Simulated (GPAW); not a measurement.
TiSe2 in GPAW: convergence with density grid spacing (A)

Crystal: TiSe2.

```xyz
3
Lattice="3.5360 0.0000 0.0000 -1.7680 3.0623 0.0000 0.0000 0.0000 6.0040" Properties=species:S:1:pos:R:3 pbc="T T T"
Se    1.7680    1.0208    4.4718
Se    0.0000    2.0415    1.5322
Ti    0.0000    0.0000    0.0000
```

- Program: GPAW 26.7.0
- Task: convergence study
- Functional: LDA
- Potentials or basis: the program's PAW data sets (release 1.2.1) made for this functional
- Cutoff: 600 eV
- Basis: pw
- Grid spacing: 0.24 Å
- k mesh: 7 × 7 × 4
- Occupations: fermi-dirac, width 0.05 eV
- Spin: no spin polarisation

These are the settings of the first run; the series varies density grid spacing (A), with any setting tied to it.

Hardware: 1 thread of Arm Neoverse V2, on a shared host.

Question: The values tried are 0.24, 0.2, 0.17, 0.15, 0.13, 0.11, 0.09, loosest first. From which on does the pressure stay within 0.1 GPa of the tightest run that finished?

Answer: From 0.2 on.

| density grid spacing (A) | energy less the tightest run, at zero smearing (meV/atom) | pressure (GPa) | SCF cycles | CPU time (s) | peak memory (GiB) |
| --- | --- | --- | --- | --- | --- |
| 0.24 | 0.50 | -4.97 | 11 | 15 | 0.17 |
| 0.2 | -0.09 | -4.84 | 11 | 19 | 0.17 |
| 0.17 | 0.00 | -4.85 | 11 | 28 | 0.18 |
| 0.15 | 0.00 | -4.85 | 11 | 33 | 0.19 |
| 0.13 | 0.00 | -4.85 | 11 | 45 | 0.21 |
| 0.11 | 0.00 | -4.85 | 11 | 78 | 0.28 |
| 0.09 | 0.00 | -4.85 | 11 | 120 | 0.36 |

Against the tightest run, the energy stays within 1 meV/atom from 0.24 on. The tightest run that finished is the yardstick and may itself not be fully converged.
